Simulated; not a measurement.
GaN: from supercell energies to defect levels (O on the N site)

Level of theory: DFT PBE, scalar-relativistic, plane waves, PAW. (420 eV cutoff, 2×2×2 k-mesh, Gaussian smearing of 0.01 eV, collinear spin in charge 0 alone)

Host crystal, relaxed:

```xyz
4
Lattice="3.2184 0.0000 0.0000 -1.6092 2.7872 0.0000 0.0000 0.0000 5.2432" Properties=species:S:1:pos:R:3 pbc="T T T"
Ga    1.6092    0.9291    2.6170
Ga    0.0000    1.8581    5.2386
N     1.6092    0.9291    4.5923
N     0.0000    1.8581    1.9707
```

The O on the N site was set at (0.667, 0.333, 0.876) of the host cell, in a supercell of 72 sites (847 Å³), relaxed at fixed cell in each charge q, from a start with the atoms near it displaced at random. The host's Kohn–Sham gap is 1.71 eV and its static dielectric constant 10.9 (mean). For each charge: the supercell's free energy over the neutral one with q electrons exchanged at the valence band top, F(q) − F(0) + qE_v; the image-charge term; and the term that aligns the potential far from the defect with the host's.

```json
{"q": "+1", "F(q) − F(0) + qE_v (eV)": "-2.540", "image charge (eV)": "0.199", "alignment (eV)": "-0.018"}
{"q": "0", "F(q) − F(0) + qE_v (eV)": "0.000", "image charge (eV)": "0.000", "alignment (eV)": "0.000"}
```

Add the terms and find the levels between neighbouring charges, ε(q/q′) = [A(q′) − A(q)]/(q − q′), with and without the two corrections.

A(q): -2.359 eV for +1, 0.000 eV for 0.
```
 level corrected (eV over E_v) uncorrected (eV)
(+1/0)                     2.36              2.54
```

As a check, a point charge in a simple cubic cell of this volume has q²αe²/(2εL) = 0.198 q² eV (e² = 14.40 eV Å, α = 2.837, L = 9.46 Å); the shape of the real cell and the anisotropy of ε can change it somewhat. The term grows as q², so it pushes donor levels down and acceptor levels up.

Which of these charges is lowest with the Fermi level at the valence band top, at mid-gap and at the conduction band bottom?

The line A(q) + qE_F that lies lowest gives the charge: +1 at E_F = 0.00 eV, +1 at E_F = 0.86 eV, +1 at E_F = 1.71 eV. (+1/0) falls outside this Kohn–Sham gap, so the change of charge isn't reached within it; the real gap is usually wider and may hold a localised level, while a level that comes from a carrier in the host's bands only marks the band edge and moves with it. In charge 0 the cell has partly filled levels, from a carrier spread over the host's bands, a defect level that the small cell broadens into a band, or a degenerate defect level, so the levels beside it are doubtful. In charge 0 the extra carrier may sit in the host's bands, sampled away from their edge; a term of -0.65 eV would put the level beside it at that edge (it also undoes corrections that don't apply to a spread carrier) and isn't included above. Charges beyond those computed could lie lower near the band edges.

The neutral defect forms at -1.00 eV with atoms taken from and returned to the elements. What are the formation energies at those three Fermi levels, and what share of sites would hold the defect at 1200 K with E_F at mid-gap, if the host still stood at that temperature?

E_f = E_f(0) + A(q) + qE_F = -3.36, -2.51, -1.65 eV. With E_f this low the dilute formula fails: the defect would form in large numbers and pin the Fermi level, or these chemical potentials lie outside the host's range of stability. Both elements stand at their elemental potentials, a limit that the host or competing compounds often put out of reach. The small cell and the narrow Kohn–Sham gap leave errors of tenths of an eV or more.

Cost: 3 runs of about 120 core-minutes in all, on Intel Xeon Processor @ 2.50GHz (Skylake/Cascade Lake) (shared hosts).